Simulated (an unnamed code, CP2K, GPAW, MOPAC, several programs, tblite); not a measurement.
# What each method gives for InS (Pnnm)

InS (started from an entry of an open crystallographic database), relaxed with r2SCAN in the unnamed code, was computed with several methods. Space group Pnnm (No. 58), orthorhombic; a = 4.698 Å, b = 10.671 Å, c = 3.964 Å in the conventional setting, 24.84 Å³ an atom. Around In lie 3 S at 2.53–2.56 Å and 1 In at 2.80 Å; around S lie 3 In at 2.53–2.56 Å. No spin polarisation and no zero-point or thermal motion.

```cif
data_structure
_symmetry_space_group_name_H-M 'Pnnm'
_symmetry_Int_Tables_number 58
_cell_length_a 4.6977
_cell_length_b 10.6715
_cell_length_c 3.9644
_cell_angle_alpha 90.000
_cell_angle_beta 90.000
_cell_angle_gamma 90.000
_cell_volume 198.74
loop_
_atom_site_label
_atom_site_type_symbol
_atom_site_symmetry_multiplicity
_atom_site_Wyckoff_symbol
_atom_site_fract_x
_atom_site_fract_y
_atom_site_fract_z
_atom_site_occupancy
In1 In 4 g 0.12363 0.11937 0.00000 1
S1 S 4 g 0.95804 0.34449 0.00000 1
```

Gaps and times are for a single point on this cell; volume and bulk modulus come from each method's own relaxation or energy curve at fixed shape, which is too stiff where a cell has free coordinates or axes. Times are rough, from shared hosts (Arm Neoverse V1), and each method has its own mesh and cell size. A double dagger marks a value from a curve with shape and coordinates held. PM6 (MOPAC), PM7 (MOPAC), GFN2-xTB (tblite) treat a cluster of cells at its zone centre, which samples few k points: where these miss a band edge, the gap comes out too large for that reason alone. Gaps from k meshes are read at a limited set of points (mesh, symmetry points, PBE's band edges), so each method's own least gap may be somewhat smaller. xTB and the PM methods were fitted mostly to molecules, and can miss a solid's gap by electronvolts. Minimal bases can be far off for gaps. GLLB-SC's gap includes the derivative discontinuity. d marks a direct gap, i an indirect one (no mark: not told apart), a dash a value that wasn't computed or didn't pass its checks.

```csv
method,kind,gap (eV),own volume (Å³/atom),bulk modulus (GPa),atoms computed,processor time
GFN2-xTB (tblite),tight binding,0.95,25.22‡,49‡,48,–
light PBE (260 eV and a coarse mesh),light plane-wave,1.40 i,–,–,8,4.6 s
PM7 (MOPAC),semi-empirical,6.81,23.16‡,121‡,48,–
PM6 (MOPAC),semi-empirical,6.79,–,–,48,–
PBE/SZV (CP2K),small basis,1.24 i,–,–,8,–
PBE,semilocal,1.41 i,26.01,55‡,8,38 s
PBE/DZVP (CP2K),small basis,1.39 i,25.73,–,8,–
r2SCAN,semilocal,1.78 i,24.84,65‡,8,80 s
GLLB-SC (GPAW),model potential,2.47,–,–,8,–
```

Against r2SCAN (1.78 eV) and with closed or daggered gaps left aside, the nearest gap at the points sampled is that of PBE (-0.37 eV) and the farthest that of PM7 (MOPAC) (+5.03 eV). r2SCAN is only a yardstick of convenience: semilocal gaps usually lie below measured ones, which GLLB-SC and hybrids aim to mend.

Volumes against r2SCAN's: PBE +4.7 %, PBE/DZVP (CP2K) +3.6 %.

Runs without a result: GFN1-xTB (tblite) (single point), PBE/SZV (CP2K) (relaxation).

Spin-orbit coupling is left out, which matters wherever the heavy atoms make up the band edges.
